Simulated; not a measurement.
AlBW:

```
CELL_PARAMETERS angstrom
1.60298 -6.95870 0.00000
1.60298 6.95870 0.00000
0.00000 0.00000 3.10445
ATOMIC_POSITIONS crystal
W 0.90958 0.09042 0.25000
W 0.09042 0.90958 0.75000
Al 0.30014 0.69986 0.75000
Al 0.69986 0.30014 0.25000
B 0.46548 0.53452 0.75000
B 0.53452 0.46548 0.25000
```

The cell comes from a database or a generator and needn't be the stable form of this composition.

* Program: an electronic-structure code
* Task: relaxation of cell and atoms
* Functional: PBE
* Potentials or basis: built-in PAW
* Cutoff: 420 eV (not typed: the program's choice for these potentials)
* k mesh: 9 × 9 × 9
* Occupations: fermi-dirac, width 0.05 eV
* Spin: no spin polarisation

At the start: volume 11.54 Å³/atom.

Task: How do energy, volume and symmetry change on relaxing?

Result: It ends after 6 steps and the volume is 11.72 Å³/atom (+1.5 %); space group Cmcm (No. 63, to 0.05 Å).

The path:
| step | energy change (eV) | largest force (eV/Å) | volume (Å³) |
| --- | --- | --- | --- |
| 1 | 0.0000 | 0.0886 | 69.26 |
| 2 | -0.0095 | 0.0526 | 70.73 |
| 3 | -0.0117 | 0.0259 | 70.34 |
| 4 | -0.0118 | 0.0151 | 70.32 |
| 5 | -0.0118 | 0.0040 | 70.33 |
| 6 | -0.0127 | 0.0037 | 70.33 |

Final structure:
```cif
data_structure
_symmetry_space_group_name_H-M 'P 1'
_symmetry_Int_Tables_number 1
_cell_length_a 7.1836
_cell_length_b 7.1836
_cell_length_c 3.1180
_cell_angle_alpha 90.000
_cell_angle_beta 90.000
_cell_angle_gamma 154.082
_cell_volume 70.33
loop_
_atom_site_label
_atom_site_type_symbol
_atom_site_fract_x
_atom_site_fract_y
_atom_site_fract_z
_atom_site_occupancy
W1 W 0.90979 0.09021 0.25000 1
W2 W 0.09021 0.90979 0.75000 1
Al1 Al 0.30017 0.69983 0.75000 1
Al2 Al 0.69983 0.30017 0.25000 1
B1 B 0.46597 0.53403 0.75000 1
B2 B 0.53403 0.46597 0.25000 1
```

Caveat: the plane-wave basis is chosen anew once the cell has moved, so the energies of steps on either side of that aren't comparable.

Run time: the PBE cell relaxation behind this (6 atoms in its input) took 43 s (wall time) on 2 threads of Arm Neoverse V1, with a peak memory of 0.49 GiB. Launch command: `dft run input.yaml --threads 2 --pin off --max-ram 5632MiB --backend cpu --events-out ev --progress --plain --runs-dir out`. The host was shared, and the program was a development build.
